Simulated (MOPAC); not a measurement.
**PM7 on ZrSeS: a test of settings**

Which settings matter? One reference run, then one change at a time; some changes are unwise on purpose.

Method: PM7, atoms fixed, no spin polarisation, in MOPAC 23.2.5.

## (1) Starting point

The structure is trigonal, space group P3m1 (No. 156). Conventional cell: a = 3.731 Å, b = 3.731 Å, c = 6.027 Å, α = 90.00°, β = 90.00°, γ = 120.00°. Zr (site symmetry 3m) has 3 S at 2.56 Å and 3 Se at 2.69 Å as nearest neighbours. Se (site symmetry 3m) has 3 Zr at 2.69 Å as nearest neighbours. S (site symmetry 3m) has 3 Zr at 2.56 Å as nearest neighbours.

Structure file:

```
Zr Se S
1.0
     3.73077    0.00000    0.00000
    -1.86539    3.23094    0.00000
     0.00000    0.00000    6.02704
Zr Se S
1 1 1
Direct
  0.66667 0.33333 0.01278
  0.33333 0.66667 0.74409
  0.00000 0.00000 0.24313
```

The structure type (database structure) is imposed and need not be the compound's stable one.

## (2) The reference run

The gap of PM6 and PM7 is a difference of Hartree-Fock-like orbital energies, with no screening; it often comes out too large, and it hangs on the parameters.

Input file run.mop:

```
PM7 1SCF GRADIENTS AUX(PRECISION=6) THREADS=1
crystal as a cluster of 3x3x2 conventional cells

Zr 1.865385 1 1.076981 1 0.077015 1
Se 0.000000 1 2.153961 1 4.484686 1
S 0.000000 1 0.000000 1 1.465339 1
Zr 1.865385 1 1.076981 1 6.104055 1
Se 0.000000 1 2.153961 1 10.511726 1
S 0.000000 1 0.000000 1 7.492379 1
Zr 0.000000 1 4.307923 1 0.077015 1
Se -1.865385 1 5.384903 1 4.484686 1
S -1.865385 1 3.230942 1 1.465339 1
Zr 0.000000 1 4.307923 1 6.104055 1
Se -1.865385 1 5.384903 1 10.511726 1
S -1.865385 1 3.230942 1 7.492379 1
Zr -1.865385 1 7.538865 1 0.077015 1
Se -3.730771 1 8.615846 1 4.484686 1
S -3.730771 1 6.461884 1 1.465339 1
Zr -1.865385 1 7.538865 1 6.104055 1
Se -3.730771 1 8.615846 1 10.511726 1
S -3.730771 1 6.461884 1 7.492379 1
Zr 5.596156 1 1.076981 1 0.077015 1
Se 3.730771 1 2.153961 1 4.484686 1
S 3.730771 1 -0.000000 1 1.465339 1
Zr 5.596156 1 1.076981 1 6.104055 1
Se 3.730771 1 2.153961 1 10.511726 1
S 3.730771 1 -0.000000 1 7.492379 1
Zr 3.730771 1 4.307923 1 0.077015 1
Se 1.865385 1 5.384903 1 4.484686 1
S 1.865385 1 3.230942 1 1.465339 1
Zr 3.730771 1 4.307923 1 6.104055 1
Se 1.865385 1 5.384903 1 10.511726 1
S 1.865385 1 3.230942 1 7.492379 1
Zr 1.865385 1 7.538865 1 0.077015 1
Se 0.000000 1 8.615846 1 4.484686 1
S 0.000000 1 6.461884 1 1.465339 1
Zr 1.865385 1 7.538865 1 6.104055 1
Se 0.000000 1 8.615846 1 10.511726 1
S 0.000000 1 6.461884 1 7.492379 1
Zr 9.326926 1 1.076981 1 0.077015 1
Se 7.461541 1 2.153961 1 4.484686 1
S 7.461541 1 -0.000000 1 1.465339 1
Zr 9.326926 1 1.076981 1 6.104055 1
Se 7.461541 1 2.153961 1 10.511726 1
S 7.461541 1 -0.000000 1 7.492379 1
Zr 7.461541 1 4.307923 1 0.077015 1
Se 5.596156 1 5.384903 1 4.484686 1
S 5.596156 1 3.230942 1 1.465339 1
Zr 7.461541 1 4.307923 1 6.104055 1
Se 5.596156 1 5.384903 1 10.511726 1
S 5.596156 1 3.230942 1 7.492379 1
Zr 5.596156 1 7.538865 1 0.077015 1
Se 3.730771 1 8.615846 1 4.484686 1
S 3.730771 1 6.461884 1 1.465339 1
Zr 5.596156 1 7.538865 1 6.104055 1
Se 3.730771 1 8.615846 1 10.511726 1
S 3.730771 1 6.461884 1 7.492379 1
Tv 11.192312 1 -0.000000 1 0.000000 1
Tv -5.596156 1 9.692826 1 0.000000 1
Tv 0.000000 1 0.000000 1 12.054080 1
```

On the command line:

```bash
> mopac run.mop
```

The program printed, shortened:

```text
[...]
           Empirical Formula: Zr18 Se18 S18  =    54 atoms
[...]
     SCF FIELD WAS ACHIEVED
[...]
                                                       MOPAC v23.2.5 Linux
          FINAL HEAT OF FORMATION =       9222.99697 KCAL/MOL =   38589.01932 KJ/MOL
          H.o.F. per unit cell    =        512.38872 KCAL, for 18 unit cells, unit cell = Zr1 Se1 S1
          GRADIENT NORM           =       8677.01557          =       1180.79225 PER ATOM
          IONIZATION POTENTIAL    =          4.674931 EV
          HOMO LUMO ENERGIES (EV) =         -4.675 -0.993
          NO. OF FILLED LEVELS    =        144
          MOLECULAR WEIGHT        =       3640.3200         POINT GROUP:  C1
          VOLUME OF UNIT CELL     =       1307.688 CUBIC ANGSTROMS
          DENSITY                 =          4.623 GRAMS/CC
                              A   =         11.192 ANGSTROMS
                              B   =         11.192 ANGSTROMS
                              C   =         12.054 ANGSTROMS
[...]
                             CARTESIAN COORDINATES
   1   Zr        1.865385000     1.076981000     0.077015000
   2   Se        0.000000000     2.153961000     4.484686000
   3    S        0.000000000     0.000000000     1.465339000
   4   Zr        1.865385000     1.076981000     6.104055000
   5   Se        0.000000000     2.153961000    10.511726000
   6    S        0.000000000     0.000000000     7.492379000
   7   Zr        0.000000000     4.307923000     0.077015000
   8   Se       -1.865385000     5.384903000     4.484686000
   9    S       -1.865385000     3.230942000     1.465339000
  10   Zr        0.000000000     4.307923000     6.104055000
  11   Se       -1.865385000     5.384903000    10.511726000
  12    S       -1.865385000     3.230942000     7.492379000
  13   Zr       -1.865385000     7.538865000     0.077015000
[...]
              NET ATOMIC CHARGES AND DIPOLE CONTRIBUTIONS
  ATOM NO.   TYPE          CHARGE      No. of ELECS.   s-Pop       p-Pop       d-Pop
    1         Zr           1.956513        2.0435     0.25856     0.05501     1.72992
    2         Se          -0.942236        6.9422     1.93803     5.00421
    3          S          -1.012605        7.0126     1.89745     5.07993     0.03523
    4         Zr           1.956514        2.0435     0.25856     0.05501     1.72992
    5         Se          -0.942235        6.9422     1.93803     5.00421
    6          S          -1.012604        7.0126     1.89745     5.07993     0.03523
    7         Zr           1.956558        2.0434     0.25852     0.05501     1.72991
    8         Se          -0.944150        6.9442     1.93806     5.00609
    9          S          -1.012494        7.0125     1.89744     5.07982     0.03523
   10         Zr           1.956559        2.0434     0.25852     0.05501     1.72991
   11         Se          -0.944153        6.9442     1.93806     5.00609
   12          S          -1.012494        7.0125     1.89744     5.07982     0.03523
[...]
 * JOB ENDED NORMALLY *
[...]
```

Run time: 36 s. Hardware: 1 thread of Arm Neoverse V2, shared host; peak memory 0.05 GiB.

Gap 3.68 eV. The 54 atoms of the cluster fold only a few k-points onto the zone centre, so gap and energy may not be converged in the cluster's size. The state is unphysical (a heat of formation of +171 kcal/mol an atom), so these numbers say nothing of the crystal.

## (3) Change: method = PM6-ORG

Changes to run.mop since step 2:

```diff
@@ -1,2 +1,2 @@
-PM7 1SCF GRADIENTS AUX(PRECISION=6) THREADS=1
+PM6-ORG 1SCF GRADIENTS AUX(PRECISION=6) THREADS=1
 crystal as a cluster of 3x3x2 conventional cells
```

On the command line:

```bash
> mopac run.mop
```

The program printed:

```text
[... start of the log left out ...]
    42         S          7.4615     -0.0000      7.4924
    43        Zr          7.4615      4.3079      0.0770
    44        Se          5.5962      5.3849      4.4847
    45         S          5.5962      3.2309      1.4653
    46        Zr          7.4615      4.3079      6.1041
    47        Se          5.5962      5.3849     10.5117
    48         S          5.5962      3.2309      7.4924
    49        Zr          5.5962      7.5389      0.0770
    50        Se          3.7308      8.6158      4.4847
    51         S          3.7308      6.4619      1.4653
    52        Zr          5.5962      7.5389      6.1041
    53        Se          3.7308      8.6158     10.5117
    54         S          3.7308      6.4619      7.4924

          DATA ARE NOT AVAILABLE FOR ELEMENT NO. 40

          Parameters for some elements are missing

           Empirical Formula: Zr18 Se18 S18  =    54 atoms

 ******************************************************************************
 *                                                                            *
 *     Error and normal termination messages reported in this calculation     *
 *                                                                            *
 * Parameters for some elements are missing                                   *
 * JOB ENDED NORMALLY                                                         *
 *                                                                            *
 ******************************************************************************

 TOTAL JOB TIME:             0.00 SECONDS

 == MOPAC DONE ==
```

Wall time 0.04 s (1 thread of Arm Neoverse V2, shared host); peak memory 0.013 GiB.

The program refused the job: «Parameters for some elements are missing».

## (4) Change: method = PM3

Changes to run.mop since step 3:

```diff
@@ -1,2 +1,2 @@
-PM6-ORG 1SCF GRADIENTS AUX(PRECISION=6) THREADS=1
+PM3 1SCF GRADIENTS AUX(PRECISION=6) THREADS=1
 crystal as a cluster of 3x3x2 conventional cells
```

On the command line:

```bash
> mopac run.mop
```

The program printed:

```text
[... start of the log left out ...]
    47        Se          5.5962      5.3849     10.5117
    48         S          5.5962      3.2309      7.4924
    49        Zr          5.5962      7.5389      0.0770
    50        Se          3.7308      8.6158      4.4847
    51         S          3.7308      6.4619      1.4653
    52        Zr          5.5962      7.5389      6.1041
    53        Se          3.7308      8.6158     10.5117
    54         S          3.7308      6.4619      7.4924

  S: (PM3): J. J. P. STEWART, J. COMP. CHEM. 10, 209 (1989).
 Se: (PM3): J. J. P. STEWART, J. COMP. CHEM. 12, 320-341 (1991).
 DATA ARE NOT AVAILABLE FOR ELEMENT NO. 40

          SOME ELEMENTS HAVE BEEN SPECIFIED FOR WHICH
          NO PARAMETERS ARE AVAILABLE.  CALCULATION STOPPED.

          Parameters for some elements are missing

           Empirical Formula: Zr18 Se18 S18  =    54 atoms

 ******************************************************************************
 *                                                                            *
 *     Error and normal termination messages reported in this calculation     *
 *                                                                            *
 * Parameters for some elements are missing                                   *
 * JOB ENDED NORMALLY                                                         *
 *                                                                            *
 ******************************************************************************

 TOTAL JOB TIME:             0.00 SECONDS

 == MOPAC DONE ==
```

It took 0.04 s on 1 thread of Arm Neoverse V2, shared host; peak memory 0.013 GiB.

The program refused the job: «Parameters for some elements are missing».

## (5) Change: method = MNDO

Changes to run.mop since step 4:

```diff
@@ -1,2 +1,2 @@
-PM3 1SCF GRADIENTS AUX(PRECISION=6) THREADS=1
+MNDO 1SCF GRADIENTS AUX(PRECISION=6) THREADS=1
 crystal as a cluster of 3x3x2 conventional cells
```

On the command line:

```bash
> mopac run.mop
```

The program printed:

```text
[... start of the log left out ...]
    47        Se          5.5962      5.3849     10.5117
    48         S          5.5962      3.2309      7.4924
    49        Zr          5.5962      7.5389      0.0770
    50        Se          3.7308      8.6158      4.4847
    51         S          3.7308      6.4619      1.4653
    52        Zr          5.5962      7.5389      6.1041
    53        Se          3.7308      8.6158     10.5117
    54         S          3.7308      6.4619      7.4924

  S: (MNDO): M.J.S.DEWAR, C.H. REYNOLDS, J. COMP. CHEM. 7, 140-143 (1986)
 Se: (MNDO): J. J. P. STEWART, J. MOL. MOD., 10, 155-164 (2004)
 DATA ARE NOT AVAILABLE FOR ELEMENT NO. 40

          SOME ELEMENTS HAVE BEEN SPECIFIED FOR WHICH
          NO PARAMETERS ARE AVAILABLE.  CALCULATION STOPPED.

          Parameters for some elements are missing

           Empirical Formula: Zr18 Se18 S18  =    54 atoms

 ******************************************************************************
 *                                                                            *
 *     Error and normal termination messages reported in this calculation     *
 *                                                                            *
 * Parameters for some elements are missing                                   *
 * JOB ENDED NORMALLY                                                         *
 *                                                                            *
 ******************************************************************************

 TOTAL JOB TIME:             0.00 SECONDS

 == MOPAC DONE ==
```

Run time: 0.04 s. Hardware: 1 thread of Arm Neoverse V2, shared host; peak memory 0.013 GiB.

The program refused the job: «Parameters for some elements are missing».

## (6) Change: CUTOFP = 40

Changes to run.mop since step 5:

```diff
@@ -1,2 +1,2 @@
-MNDO 1SCF GRADIENTS AUX(PRECISION=6) THREADS=1
+PM7 1SCF CUTOFP=40 GRADIENTS AUX(PRECISION=6) THREADS=1
 crystal as a cluster of 3x3x2 conventional cells
```

On the command line:

```bash
> mopac run.mop
```

The program printed:

```text
[... start of the log left out ...]
    46        Zr          7.4615      4.3079      6.1041
    47        Se          5.5962      5.3849     10.5117
    48         S          5.5962      3.2309      7.4924
    49        Zr          5.5962      7.5389      0.0770
    50        Se          3.7308      8.6158      4.4847
    51         S          3.7308      6.4619      1.4653
    52        Zr          5.5962      7.5389      6.1041
    53        Se          3.7308      8.6158     10.5117
    54         S          3.7308      6.4619      7.4924

 General Reference for PM7:
 "Optimization of Parameters for Semiempirical Methods VI: More Modifications to the
 NDDO Approximations and Re-optimization of Parameters", J. J. P. Stewart, J. Mol. Mod., 1:32, 19 (2013)

           Empirical Formula: Zr18 Se18 S18  =    54 atoms

          Excessive size of lattice vector summation
          To avoid this problem, pack atoms more tightly in the central unit cell (try MAKPOL)
          To over-ride this safety check, add keyword 'GEO-OK'

 ******************************************************************************
 *                                                                            *
 *     Error and normal termination messages reported in this calculation     *
 *                                                                            *
 * Excessive size of lattice vector summation                                 *
 * JOB ENDED NORMALLY                                                         *
 *                                                                            *
 ******************************************************************************

 TOTAL JOB TIME:             0.00 SECONDS

 == MOPAC DONE ==
```

Wall time 0.04 s (1 thread of Arm Neoverse V2, shared host); peak memory 0.013 GiB.

The program refused the job: «Excessive size of lattice vector summation».

## (7) Change: ITRY = 3

Changes to run.mop since step 6:

```diff
@@ -1,2 +1,2 @@
-PM7 1SCF CUTOFP=40 GRADIENTS AUX(PRECISION=6) THREADS=1
+PM7 1SCF ITRY=3 GRADIENTS AUX(PRECISION=6) THREADS=1
 crystal as a cluster of 3x3x2 conventional cells
```

On the command line:

```bash
> mopac run.mop
```

The program printed:

```text
[... start of the log left out ...]
    44      Se          5.59615600  *   5.38490300  *   4.48468600  *
    45       S          5.59615600  *   3.23094200  *   1.46533900  *
    46      Zr          7.46154100  *   4.30792300  *   6.10405500  *
    47      Se          5.59615600  *   5.38490300  *  10.51172600  *
    48       S          5.59615600  *   3.23094200  *   7.49237900  *
    49      Zr          5.59615600  *   7.53886500  *   0.07701500  *
    50      Se          3.73077100  *   8.61584600  *   4.48468600  *
    51       S          3.73077100  *   6.46188400  *   1.46533900  *
    52      Zr          5.59615600  *   7.53886500  *   6.10405500  *
    53      Se          3.73077100  *   8.61584600  *  10.51172600  *
    54       S          3.73077100  *   6.46188400  *   7.49237900  *
    55      Tv         11.19231200  *  -0.00000000  *   0.00000000  *
    56      Tv         -5.59615600  *   9.69282600  *   0.00000000  *
    57      Tv          0.00000000  *   0.00000000  *  12.05408000  *

          THE SCF CALCULATION FAILED.

          UNABLE TO ACHIEVE SELF-CONSISTENCE

 ******************************************************************************
 *                                                                            *
 *     Error and normal termination messages reported in this calculation     *
 *                                                                            *
 * THE SCF CALCULATION FAILED.                                                *
 * UNABLE TO ACHIEVE SELF-CONSISTENCE                                         *
 * JOB ENDED NORMALLY                                                         *
 *                                                                            *
 ******************************************************************************

 TOTAL JOB TIME:             1.08 SECONDS

 == MOPAC DONE ==
```

Run time: 1.2 s. Hardware: 1 thread of Arm Neoverse V2, shared host; peak memory 0.05 GiB.

The run did not converge: «UNABLE TO ACHIEVE SELF-CONSISTENCE».

## (8) Change: cluster = 1x1x1

Input file run.mop:

```
PM7 1SCF GRADIENTS AUX(PRECISION=6) THREADS=1
crystal as a cluster of 1x1x1 conventional cells

Zr 1.865385 1 1.076981 1 0.077015 1
Se 0.000000 1 2.153961 1 4.484686 1
S 0.000000 1 0.000000 1 1.465339 1
Tv 3.730771 1 -0.000000 1 0.000000 1
Tv -1.865385 1 3.230942 1 0.000000 1
Tv 0.000000 1 0.000000 1 6.027040 1
```

On the command line:

```bash
> mopac run.mop
```

The program printed:

```text
[... start of the log left out ...]
     1        Zr          1.8654      1.0770      0.0770
     2        Se          0.0000      2.1540      4.4847
     3         S          0.0000      0.0000      1.4653

 General Reference for PM7:
 "Optimization of Parameters for Semiempirical Methods VI: More Modifications to the
 NDDO Approximations and Re-optimization of Parameters", J. J. P. Stewart, J. Mol. Mod., 1:32, 19 (2013)

           Empirical Formula: Zr Se S  =     3 atoms

          Translation vector length 1:    3.731 Angstroms
          Translation vector length 2:    3.731 Angstroms
          Translation vector length 3:    6.027 Angstroms

          Distance between faces 2 and 3 is unreasonably small: 3.231 Angstroms, min: 4.000
          Distance between faces 1 and 3 is unreasonably small: 3.231 Angstroms, min: 4.000

          One or more translation vectors are unreasonably small
          To over-ride this safety check, add keyword 'GEO-OK'

 ******************************************************************************
 *                                                                            *
 *     Error and normal termination messages reported in this calculation     *
 *                                                                            *
 * One or more translation vectors are unreasonably small                     *
 * JOB ENDED NORMALLY                                                         *
 *                                                                            *
 ******************************************************************************

 TOTAL JOB TIME:             0.00 SECONDS

 == MOPAC DONE ==
```

Wall time 0.04 s (1 thread of Arm Neoverse V2, shared host); peak memory 0.013 GiB.

The program refused the job.

## (9) Change: cluster = 4x4x3

Input file run.mop:

```
PM7 1SCF GRADIENTS AUX(PRECISION=6) THREADS=1
crystal as a cluster of 4x4x3 conventional cells

Zr 1.865385 1 1.076981 1 0.077015 1
Se 0.000000 1 2.153961 1 4.484686 1
S 0.000000 1 0.000000 1 1.465339 1
Zr 1.865385 1 1.076981 1 6.104055 1
Se 0.000000 1 2.153961 1 10.511726 1
S 0.000000 1 0.000000 1 7.492379 1
Zr 1.865385 1 1.076981 1 12.131095 1
Se 0.000000 1 2.153961 1 16.538766 1
S 0.000000 1 0.000000 1 13.519418 1
Zr 0.000000 1 4.307923 1 0.077015 1
[... 133 more atoms ...]
S 5.596156 1 9.692826 1 13.519418 1
Tv 14.923082 1 -0.000000 1 0.000000 1
Tv -7.461541 1 12.923768 1 0.000000 1
Tv 0.000000 1 0.000000 1 18.081119 1
```

On the command line:

```bash
> mopac run.mop
```

The program printed:

```text
[... start of the log left out ...]
   121        Zr         11.1923      4.3079      6.1041
   122        Se          9.3269      5.3849     10.5117
   123         S          9.3269      3.2309      7.4924
   124        Zr         11.1923      4.3079     12.1311
   125        Se          9.3269      5.3849     16.5388
   126         S          9.3269      3.2309     13.5194
   127        Zr          9.3269      7.5389      0.0770
   128        Se          7.4615      8.6158      4.4847
   129         S          7.4615      6.4619      1.4653
   130        Zr          9.3269      7.5389      6.1041
   131        Se          7.4615      8.6158     10.5117
   132         S          7.4615      6.4619      7.4924
   133        Zr          9.3269      7.5389     12.1311
   134        Se          7.4615      8.6158     16.5388
   135         S          7.4615      6.4619     13.5194
   136        Zr          7.4615     10.7698      0.0770
   137        Se          5.5962     11.8468      4.4847
   138         S          5.5962      9.6928      1.4653
   139        Zr          7.4615     10.7698      6.1041
   140        Se          5.5962     11.8468     10.5117
   141         S          5.5962      9.6928      7.4924
   142        Zr          7.4615     10.7698     12.1311
   143        Se          5.5962     11.8468     16.5388
   144         S          5.5962      9.6928     13.5194

 General Reference for PM7:
 "Optimization of Parameters for Semiempirical Methods VI: More Modifications to the
 NDDO Approximations and Re-optimization of Parameters", J. J. P. Stewart, J. Mol. Mod., 1:32, 19 (2013)

           Empirical Formula: Zr48 Se48 S48  =   144 atoms

      RHF CALCULATION, NO. OF DOUBLY OCCUPIED LEVELS = 384
```

It took 5 min on 1 thread of Arm Neoverse V2, shared host.

The run met its time limit.

## (10) What moved

| change | ends | gap (eV) | energy (meV/atom) | pressure (GPa) | time |
| --- | --- | --- | --- | --- | --- |
| none | converged | 3.68 | 0 | – | 36 s |
| method = PM6-ORG | refused | – | – | – | 0.04 s |
| method = PM3 | refused | – | – | – | 0.04 s |
| method = MNDO | refused | – | – | – | 0.04 s |
| CUTOFP = 40 | refused | – | – | – | 0.04 s |
| ITRY = 3 | not converged | – | – | – | 1.2 s |
| cluster = 1x1x1 | refused | – | – | – | 0.04 s |
| cluster = 4x4x3 | time limit | – | – | – | 5 min |

The first row holds values, the others changes from it. Keys are the program's: temperature in eV (tblite) or K (CP2K), cutoffs in Ry, CUTOFP in Å. 7 of the 7 changes gave no result. The reference state itself is unphysical, so no row gives a property of the crystal; the table shows only how the method answers to its settings.
